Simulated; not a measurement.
## Pd: stiffness from a series of strains

```xyz
1
Lattice="0.0000 1.9449 1.9449 1.9449 0.0000 1.9449 1.9449 1.9449 0.0000" Properties=species:S:1:pos:R:3 pbc="T T T"
Pd    0.0000    0.0000    0.0000
```

The geometry is COD entry 9008478, unchecked; take it as a test cell.

Spin polarisation is left out, and whether a magnetic state lies lower isn't shown here.

All numbers below come from DFT, PBE, all-electron LAPW, scalar-relativistic.

Numerical set-up: a Γ-centred 18×18×18 k mesh, Fermi–Dirac smearing of 0.05 eV, basis error target 0.25 meV/atom, no spin polarisation.

The strain is applied along the Cartesian axes of the cell as listed (the other components stay zero). Fractional coordinates are held (clamped ions).

σ is the change of stress from the unstrained cell, whose pressure is 7.51 GPa (positive in compression); in σ tension is positive, so slopes are stress–strain coefficients at that pressure. In a metal the k mesh adds noise.

Only quantities that a quadratic follows smoothly over the whole series are listed; rougher ones are left out.

| εxx = εyy | σzz (GPa) | σxx (GPa) |
| --- | --- | --- |
| -0.0300 | -13.23 | -15.89 |
| -0.0200 | -8.36 | -9.94 |
| -0.0100 | -3.97 | -4.67 |
| 0.0000 | 0.00 | 0.00 |
| 0.0100 | 3.58 | 4.13 |
| 0.0300 | 9.74 | 10.96 |

Question: Fit the series and read off the stiffness at zero strain.

Answer: Least-squares fits y = p0 + p1 x + p2 x² to the rows give σzz (GPa): p1 = 382, p2 = -1900; σxx (GPa): p1 = 446, p2 = -2700. So 2 C12 = 382 GPa and C11 + C12 = 446 GPa.

Question: One run, at εxx = εyy = 0.0200, is withheld. Predict its row.

Answer: The fits give 6.87, 7.84; the run gave 6.82, 7.77.

Cost: 7 timed runs behind this took 23 to 57 s of wall time each (median 36 s), on one thread of Arm Neoverse V1 or Intel Xeon Platinum 8488C (Sapphire Rapids), where recorded. Launch command of the longest: `dft run input.yaml --threads 1 --pin off --max-ram 3072MiB --backend cpu --events-out ev --progress --plain --runs-dir out`. Some hosts were shared, so the times are rough. The program was a development build.
